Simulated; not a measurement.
**LaB2C2**

Computed with an electronic-structure code (plane waves, PAW, 420 eV cutoff): PBE, scalar-relativistic, no spin polarisation, 6×6×6 k-mesh, Gaussian smearing of 0.05 eV; PAW files: the program's generated set soft_2.

```
La B C
1.0
     5.39885    0.00000    0.00000
     0.00000    5.39885    0.00000
     0.00000    0.00000    3.99197
La B C
2 4 4
Direct
  0.00000 0.00000 0.00000
  0.50000 0.50000 0.00000
  0.36204 0.86204 0.50000
  0.13796 0.36204 0.50000
  0.63796 0.13796 0.50000
  0.86204 0.63796 0.50000
  0.16091 0.66091 0.50000
  0.33909 0.16091 0.50000
  0.83909 0.33909 0.50000
  0.66091 0.83909 0.50000
```

The chain of runs began from a cell as deposited in COD, expanded in volume.

Problem. Which orbitals carry the states at the Fermi level, and how many states are there?

Solution. Within 0.1 eV of it: La 5d 51 %, B 2p 20 %, C 2p 11 % (shares among the projected shells). The density of states at the Fermi level is about 2 states/eV per cell, averaged over 0.3 eV.

Density of states (tetrahedra, averaged over 0.5 eV; states/eV per cell of 10 atoms; energy in eV from the Fermi level; projections on Löwdin-orthogonalised atomic orbitals, summed over sites):

| E | total | La 4f | C 2p | La 5d | B 2p | B 2s |
| --- | --- | --- | --- | --- | --- | --- |
| -6.60 | 1.7 | 0.0 | 0.8 | 0.1 | 0.4 | 0.2 |
| -6.10 | 3.6 | 0.0 | 1.7 | 0.3 | 1.0 | 0.3 |
| -5.60 | 4.5 | 0.0 | 2.1 | 0.3 | 1.5 | 0.2 |
| -5.10 | 4.0 | 0.0 | 1.8 | 0.3 | 1.4 | 0.1 |
| -4.60 | 4.6 | 0.0 | 2.1 | 0.4 | 1.6 | 0.1 |
| -4.10 | 2.9 | 0.0 | 1.4 | 0.3 | 0.9 | 0.1 |
| -3.60 | 2.3 | 0.0 | 1.2 | 0.2 | 0.6 | 0.1 |
| -3.10 | 4.7 | 0.1 | 2.6 | 0.6 | 1.1 | 0.2 |
| -2.60 | 4.8 | 0.1 | 2.7 | 0.7 | 1.0 | 0.1 |
| -2.10 | 5.5 | 0.2 | 3.3 | 0.7 | 1.0 | 0.1 |
| -1.60 | 1.4 | 0.1 | 0.8 | 0.2 | 0.3 | 0.0 |
| -1.10 | 0.9 | 0.1 | 0.2 | 0.3 | 0.3 | 0.0 |
| -0.60 | 1.2 | 0.1 | 0.2 | 0.5 | 0.4 | 0.0 |
| -0.10 | 1.9 | 0.2 | 0.2 | 0.9 | 0.4 | 0.0 |
| 0.40 | 2.5 | 0.4 | 0.3 | 1.2 | 0.4 | 0.0 |
| 0.90 | 2.3 | 0.6 | 0.2 | 1.0 | 0.3 | 0.0 |
| 1.40 | 5.3 | 2.6 | 0.4 | 1.4 | 0.7 | 0.0 |
| 1.90 | 15.2 | 12.5 | 0.3 | 1.4 | 0.4 | 0.1 |
| 2.40 | 30.0 | 28.4 | 0.4 | 0.8 | 0.3 | 0.0 |
| 2.90 | 8.9 | 6.3 | 0.5 | 1.7 | 0.3 | 0.0 |
| 3.40 | 4.9 | 1.8 | 0.4 | 2.1 | 0.4 | 0.0 |
| 3.90 | 5.0 | 0.8 | 0.4 | 2.9 | 0.4 | 0.1 |

No spin–orbit coupling, a notable omission for heavy elements.

Cost: the PBE single point behind this (10 atoms in its input) took 25 s of wall time on 4 threads of Arm Neoverse N1, with a peak memory of 0.67 GiB. The command was `dft run input.yaml --threads 4 --pin off --max-ram 8192MiB --backend cpu --events-out ev --progress --plain --runs-dir out`. The host was shared, so the time is rough. The program was a development build.
